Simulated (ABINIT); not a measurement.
# Mo2N (R-3m) in ABINIT: band structure with LDA

Aim: the band structure of Mo2N with LDA.

All numbers are computed with ABINIT 10.8.3 (patched build); they aren't measurements. Logs are shortened: lines on timing, memory, paths and dates and some standing lists are left out, and cuts for length are marked. The log counts tension as positive stress, the text compression.

### 1 The crystal as given

Symmetry: R-3m, No. 166, trigonal system. Conventional cell: a = 2.882 Å, b = 2.882 Å, c = 15.006 Å, α = 90.00°, β = 90.00°, γ = 120.00°. Mo (site symmetry 3m) has 3 N at 2.15 Å as nearest neighbours. Around N (site symmetry -3m) lie 6 Mo at 2.15 Å.

The cell comes from a database or a generator and needn't be the stable form of this composition.

### 2 Band structure, LDA

Input file run.abi:

```
ndtset 2

pp_dirpath "./"
pseudos "Mo.LDA_PW-JTH.xml, N.LDA_PW-JTH.xml"

acell 9.9617008428 9.9617008428 9.9617008428
rprim
     0.2733149574     0.1577984642     0.9488933443
    -0.2733149574     0.1577984642     0.9488933443
     0.0000000000    -0.3155969284     0.9488933443
ntypat 2
znucl 42 7
natom 3
typat 1 1 2
xred
     0.7571085200     0.7571085200     0.7571085200
     0.2428914800     0.2428914800     0.2428914800
     0.0000000000     0.0000000000     0.0000000000

ecut 26.0
pawecutdg 48.0

ixc 7

occopt 3
tsmear 0.05 eV

nstep 100

iomode 3
prtwf 0
prteig 0
prtebands 0
prtden1 1

kptopt1 1
ngkpt1 11 11 11
nshiftk1 1
shiftk1 0.0 0.0 0.0
nband1 21
tolvrs1 1.0e-9

iscf2 -2
getden2 1
nband2 27
nbdbuf2 4
tolwfr2 1.0e-11
kptopt2 -2
ndivsm2 8
prteig2 1
prtvol2 -3
kptbounds2
     0.0000000000     0.0000000000     0.0000000000
     0.5000000000     0.0000000000     0.0000000000
     0.5000000000     0.1851032094    -0.1851032094
```

Potentials or basis: JTH PAW LDA v2.0.

The run is started by

```console
> abinit run.abi > log 2>&1
```

run.abo:

```text
.Version 10.8.3 of ABINIT
 DATASET    1 : space group R-3 m (#166); Bravais hR (rhombohedral)
================================================================================
 Values of the parameters that define the memory need for DATASET  1.
     intxc =       0    ionmov =       0      iscf =      17    lmnmax =      18
     lnmax =       6     mgfft =      48  mpssoang =       3    mqgrid =    3001
     natom =       3  nloc_mem =       2    nspden =       1   nspinor =       1
    nsppol =       1      nsym =      12    n1xccc =       1    ntypat =       2
    occopt =       3   xclevel =       1
       mpw =        1564          nfft =      110592          nkpt =         146
 PAW method is used; the additional fine FFT grid is defined by:
   mgfftf=        64    nfftf =    262144
================================================================================
================================================================================

 DATASET    2 : space group R-3 m (#166); Bravais hR (rhombohedral)
================================================================================
 Values of the parameters that define the memory need for DATASET  2.
     intxc =       0    ionmov =       0      iscf =      -2    lmnmax =      18
     lnmax =       6     mgfft =      48  mpssoang =       3    mqgrid =    3001
     natom =       3  nloc_mem =       2    nspden =       1   nspinor =       1
    nsppol =       1      nsym =      12    n1xccc =       1    ntypat =       2
    occopt =       3   xclevel =       1
       mpw =        1552          nfft =      110592          nkpt =          22
 PAW method is used; the additional fine FFT grid is defined by:
   mgfftf=        64    nfftf =    262144
================================================================================
================================================================================

--------------------------------------------------------------------------------
------------- Echo of variables that govern the present computation ------------
--------------------------------------------------------------------------------
 -outvars: echo values of preprocessed input variables --------
            acell      9.9617008428E+00  9.9617008428E+00  9.9617008428E+00 Bohr
              amu      9.59400000E+01  1.40067400E+01
             ecut      2.60000000E+01 Hartree
           getden1          0
           getden2          1
             iscf1         17
             iscf2         -2
              ixc           7
           jdtset        1    2
           kptopt1          1
           kptopt2         -2
         kptrlatt       11    0    0      0   11    0      0    0   11
          kptrlen1     5.98990005E+01
          kptrlen2     3.00000000E+01
            natom           3
            nband1         21
            nband2         27
           nbdbuf1          0
           nbdbuf2          4
           ndtset           2
           ndivsm1          0
           ndivsm2          8
            ngfft          48      48      48
          ngfftdg          64      64      64
             nkpt1        146
             nkpt2         22
            nstep         100
             nsym          12
           ntypat           2
           occopt           3
        pawecutdg      4.80000000E+01 Hartree
        prtebands           0
           prteig1          0
           prteig2          1
           prtvol1          0
           prtvol2         -3
            prtwf           0
            rprim      2.7331495740E-01  1.5779846420E-01  9.4889334430E-01
                      -2.7331495740E-01  1.5779846420E-01  9.4889334430E-01
                       0.0000000000E+00 -3.1559692840E-01  9.4889334430E-01
           shiftk1     0.00000000E+00  0.00000000E+00  0.00000000E+00
           shiftk2     5.00000000E-01  5.00000000E-01  5.00000000E-01
          spgroup         166
           tolvrs1     1.00000000E-09
           tolvrs2     0.00000000E+00
           tolwfr1     0.00000000E+00
           tolwfr2     1.00000000E-11
           tsmear      1.83746611E-03 Hartree
            typat      1  1  2
           useylm           1
[... 270 lines left out ...]
  4.37E-12  2.18E-12  3.73E-12  4.61E-12  6.26E-12  2.13E-12  5.66E-12  3.07E-12
  2.35E-09  9.02E-08  2.02E-04
 -1.7462E+00 -1.7410E+00 -8.1415E-01 -7.7876E-01 -7.7822E-01 -7.7822E-01
 -7.7433E-01 -7.7433E-01 -1.0338E-01  2.2365E-01  3.2141E-01  3.2141E-01
  3.5993E-01  4.4271E-01  4.5400E-01  4.5400E-01  4.9136E-01  5.2484E-01
  5.2484E-01  5.4275E-01  5.4275E-01  6.4199E-01  6.4199E-01  7.5697E-01
  8.7465E-01  9.6146E-01  1.0521E+00
 Non-SCF case, kpt    2 (  0.03846  0.00000  0.00000), residuals and eigenvalues=
[... 195 lines left out ...]
 -7.8612E-01 -7.8559E-01 -6.5075E-02  2.3923E-01  2.5119E-01  2.7412E-01
  3.9292E-01  4.1101E-01  4.2465E-01  4.8447E-01  5.2749E-01  5.7884E-01
  5.9003E-01  6.1198E-01  6.3131E-01  6.9257E-01  8.4909E-01  8.5549E-01
  9.0656E-01  9.5747E-01  1.0010E+00
 Non-SCF case, kpt   22 (  0.50000  0.18510 -0.18510), residuals and eigenvalues=
  4.83E-12  2.73E-12  8.80E-12  9.31E-12  3.46E-12  4.95E-12  2.34E-12  8.21E-12
  4.59E-12  3.16E-12  3.70E-12  8.41E-12  6.76E-12  1.82E-12  3.52E-12  4.85E-12
  4.32E-12  3.08E-12  8.37E-12  4.99E-12  8.94E-12  4.50E-12  6.12E-12  7.07E-12
  1.42E-08  1.73E-06  7.09E-04
 -1.7385E+00 -1.7383E+00 -8.0641E-01 -8.0531E-01 -7.9929E-01 -7.9460E-01
 -7.8597E-01 -7.8568E-01 -6.5499E-02  2.4249E-01  2.4466E-01  2.7419E-01
  3.9536E-01  4.0991E-01  4.2945E-01  4.9133E-01  5.2379E-01  5.8613E-01
  5.8625E-01  6.0529E-01  6.2501E-01  6.9287E-01  8.4224E-01  8.5429E-01
  9.1955E-01  9.6259E-01  9.9203E-01

--- !ResultsGS
iteration_state: {dtset: 2, }
comment   : Summary of ground state results
lattice_vectors:
- [  2.7226818,   1.5719411,   9.4525916, ]
- [ -2.7226818,   1.5719411,   9.4525916, ]
- [  0.0000000,  -3.1438822,   9.4525916, ]
lattice_lengths: [   9.96170,    9.96170,    9.96170, ]
lattice_angles: [ 31.723,  31.723,  31.723, ] # degrees, (23, 13, 12)
lattice_volume:   2.4273662E+02
convergence: {deltae:  0.000E+00, res2:  0.000E+00, residm:  9.946E-12, diffor:  0.000E+00, }
etotal    :  -1.48191570E+02
entropy   :   0.00000000E+00
fermie    :   5.07896505E-01
cartesian_stress_tensor: null
pressure_GPa: null
xred      :
- [  7.5711E-01,   7.5711E-01,   7.5711E-01, Mo]
- [  2.4289E-01,   2.4289E-01,   2.4289E-01, Mo]
- [  0.0000E+00,   0.0000E+00,   0.0000E+00,  N]
cartesian_forces: null
force_length_stats: {min: null, max: null, mean: null, }
...

 Integrated electronic density in atomic spheres:
 ------------------------------------------------
 Atom  Sphere_radius  Integrated_density
    1        2.20740         11.29953586
    2        2.20740         11.29953586
    3        1.20497          2.56187351

================================================================================

 ----iterations are completed or convergence reached----

 Mean square residual over all n,k,spin=   50.560E-13; max=  99.456E-13
 reduced coordinates (array xred) for    3 atoms
       0.757108520000      0.757108520000      0.757108520000
       0.242891480000      0.242891480000      0.242891480000
       0.000000000000      0.000000000000      0.000000000000

 cartesian coordinates (angstrom) at end:
    1     -0.00000000000000    -0.00000000000000    11.36138865719945
    2     -0.00000000000000     0.00000000000000     3.64489955257984
    3      0.00000000000000     0.00000000000000     0.00000000000000
 length scales=  9.961700842800  9.961700842800  9.961700842800 bohr
              =  5.271505064267  5.271505064267  5.271505064267 angstroms
 Eigenvalues (hartree) for nkpt=  22  k points:
 kpt#   1, nband= 27, wtk=  1.00000, kpt=  0.0000  0.0000  0.0000 (reduced coord)
  -1.74621   -1.74097   -0.81415   -0.77876   -0.77822   -0.77822   -0.77433   -0.77433
  -0.10338    0.22365    0.32141    0.32141    0.35993    0.44271    0.45400    0.45400
   0.49136    0.52484    0.52484    0.54275    0.54275    0.64199    0.64199    0.75697
   0.87465    0.96146    1.05209
 kpt#   2, nband= 27, wtk=  1.00000, kpt=  0.0385  0.0000  0.0000 (reduced coord)
  -1.74612   -1.74092   -0.81394   -0.77946   -0.77833   -0.77804   -0.77487   -0.77444
  -0.10278    0.22484    0.31735    0.32160    0.36302    0.44369    0.45230    0.45523
   0.48546    0.52369    0.52619    0.54428    0.54653    0.64028    0.64281    0.76283
   0.87580    0.96330    1.05418
 kpt#   3, nband= 27, wtk=  1.00000, kpt=  0.0769  0.0000  0.0000 (reduced coord)
  -1.74587   -1.74078   -0.81331   -0.78105   -0.77866   -0.77802   -0.77644   -0.77479
  -0.10101    0.22828    0.30794    0.32210    0.36965    0.44476    0.44865    0.45880
   0.47321    0.52171    0.52635    0.54749    0.55723    0.63669    0.64534    0.77859
   0.87870    0.96889    1.05841
 kpt#   4, nband= 27, wtk=  1.00000, kpt=  0.1154  0.0000  0.0000 (reduced coord)
  -1.74547   -1.74055   -0.81229   -0.78338   -0.77918   -0.77899   -0.77816   -0.77533
[... 79 lines left out ...]
  -1.73855   -1.73828   -0.80499   -0.80389   -0.80067   -0.79571   -0.78646   -0.78532
  -0.06517    0.23631    0.25993    0.27229    0.39268    0.40846    0.41952    0.47544
   0.53000    0.57644    0.59653    0.61631    0.64169    0.68518    0.83828    0.86671
   0.90222    0.93379    1.01219
 kpt#  21, nband= 27, wtk=  1.00000, kpt=  0.5000  0.1620 -0.1620 (reduced coord)
  -1.73839   -1.73834   -0.80529   -0.80325   -0.80164   -0.79580   -0.78612   -0.78559
  -0.06508    0.23923    0.25119    0.27412    0.39292    0.41101    0.42465    0.48447
   0.52749    0.57884    0.59003    0.61198    0.63131    0.69257    0.84909    0.85549
   0.90656    0.95747    1.00101
 kpt#  22, nband= 27, wtk=  1.00000, kpt=  0.5000  0.1851 -0.1851 (reduced coord)
  -1.73849   -1.73829   -0.80641   -0.80531   -0.79929   -0.79460   -0.78597   -0.78568
  -0.06550    0.24249    0.24466    0.27419    0.39536    0.40991    0.42945    0.49133
   0.52379    0.58613    0.58625    0.60529    0.62501    0.69287    0.84224    0.85429
   0.91955    0.96259    0.99203

== END DATASET(S) ==============================================================
================================================================================

 -outvars: echo values of variables after computation  --------
            acell      9.9617008428E+00  9.9617008428E+00  9.9617008428E+00 Bohr
           etotal1    -1.4819156999E+02
            fcart1     8.4355785425E-19 -6.6831243235E-19 -7.3516245639E-03
                      -8.4355785425E-19  6.6831243235E-19  7.3516245639E-03
                      -0.0000000000E+00 -0.0000000000E+00 -0.0000000000E+00
            rprim      2.7331495740E-01  1.5779846420E-01  9.4889334430E-01
                      -2.7331495740E-01  1.5779846420E-01  9.4889334430E-01
                       0.0000000000E+00 -3.1559692840E-01  9.4889334430E-01
           strten1     3.7015732164E-04  3.7015733335E-04  5.3241108111E-04
                       0.0000000000E+00  0.0000000000E+00  0.0000000000E+00
           xangst     -7.6994306990E-17 -1.6085677586E-16  1.1361388657E+01
                      -2.9851150998E-18  9.7540218041E-18  3.6448995526E+00
                       0.0000000000E+00  0.0000000000E+00  0.0000000000E+00
             xred      7.5710852000E-01  7.5710852000E-01  7.5710852000E-01
                       2.4289148000E-01  2.4289148000E-01  2.4289148000E-01
                       0.0000000000E+00  0.0000000000E+00  0.0000000000E+00
 Calculation completed.
```

It took 6.9 min on 1 thread of Arm Neoverse V2, shared host; peak memory 0.31 GiB.

What came out:

```
Free energy                                           : -4032.4980 eV
Pressure                                              : -12.5 GPa
Largest force                                         : 0.378 eV/Å
Band gap on the k mesh                                : none (metal or under the smearing width)
Valence electrons inside the program's atomic spheres : Mo 11.30; N 2.56
```

Forces on the atoms (eV/Å):
```
Mo   0.000  0.000 -0.378
Mo   0.000  0.000  0.378
N    0.000  0.000  0.000
```

Levels at the corners of the path, in eV from the Fermi level:
| point | band 13 | band 14 | band 15 | band 16 | band 17 | band 18 | band 19 | band 20 | band 21 | band 22 |
| --- | --- | --- | --- | --- | --- | --- | --- | --- | --- | --- |
| Γ | -4.03 | -1.77 | -1.47 | -1.47 | -0.45 | 0.46 | 0.46 | 0.95 | 0.95 | 3.65 |
| L | -4.21 | -3.01 | -1.27 | -1.05 | -0.42 | 2.72 | 2.92 | 3.01 | 3.55 | 5.19 |
| B1 | -3.06 | -2.67 | -2.13 | -0.45 | 0.43 | 2.13 | 2.13 | 2.65 | 3.19 | 5.03 |
